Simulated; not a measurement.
# Calculated gradients around a point defect for KBr with Cs replacing K

Defect: Cs replacing K, neutral cell, 32 atoms; a supercell of KBr (CsCl type, Pm-3m) built from a computed structure from the Materials Project (it need not be an observed phase), with the ions relaxed around the defect (PBE).

Space group Fm-3m (No. 225); a = 16.1740 Å.

```csv
site,Wyckoff,site symmetry,x,y,z
Cs,4a,m-3m,0.0000,0.0000,0.0000
K2,24d,m.mm,0.0000,0.2500,0.2500
K5,8c,-43m,0.2500,0.2500,0.2500
K8,24e,4m.m,0.2532,0.5000,0.5000
K12,4b,m-3m,0.5000,0.5000,0.5000
Br17,32f,.3m,0.1284,0.1284,0.1284
Br21,32f,.3m,0.3760,0.3760,0.3760
```

One atom of each set is listed; the run and its k-mesh use a cell of 32 atoms with edges of 11.44, 11.44, 11.44 Å.

Method: Kohn–Sham DFT, PBE, plane waves and PAW, scalar-relativistic, 420 eV cutoff, Γ-centred 2×2×2 k-points, Fermi–Dirac smearing 0.01 eV.

V_zz is the principal component of the electric field gradient with the largest magnitude, η = (V_xx − V_yy)/V_zz and C_Q = eQV_zz/h.

Moments used: Q(133Cs) = -3.430 mb; Q(79Br) = 308.7 mb; Q(39K) = 60.30 mb.

Task: What gradients do the nuclei at and around the defect feel?

Result: The run is not spin-polarised.

```csv
site,atoms alike,distance (Å),to the next image (Å),V_zz (10²¹ V/m²),η,C_Q (MHz)
Cs,1,0.00,11.44,0.00,–,0
Br17,8,3.60,8.75,-1.41,0.00,-10.5
K8,6,4.10,9.02,0.14,0.00,0.205
K2,6,5.72,5.72,0.11,0.97,0.164
Br21,8,6.71,6.71,-0.39,0.00,-2.89
K5,2,7.00,7.00,0.00,–,0
K12,1,8.09,8.09,0.00,–,0
```

In the pure host every site is cubic and has no gradient, so all of these come from the defect and its images.

The impurity has 8 Br at 3.60 Å.

The defect repeats with the cell of 32 atoms, so it feels its images. K2, Br21, K5 and K12 lie about as near to a second image as to the first, so V_zz and η there (zeros too) aren't those beside a lone defect. The relaxation keeps the site symmetry m-3m of the start, so the impurity can't leave its site; a start off the site could end lower. Without spin–orbit coupling (the program notes it for Cs) the gradients can shift by some per cent, and by up to a factor of two, as the program warns. Where η is near 1 the sign of V_zz means little.

The run behind this (32 atoms in its input) took 37 s (wall time) on one thread of AMD EPYC 9B45 (Zen 5). The command was `dft run input.yaml --threads 1 --pin off --max-ram 3072MiB --backend cpu --events-out ev --progress --plain --runs-dir out`. The machine was shared with other jobs. The program was a development build.
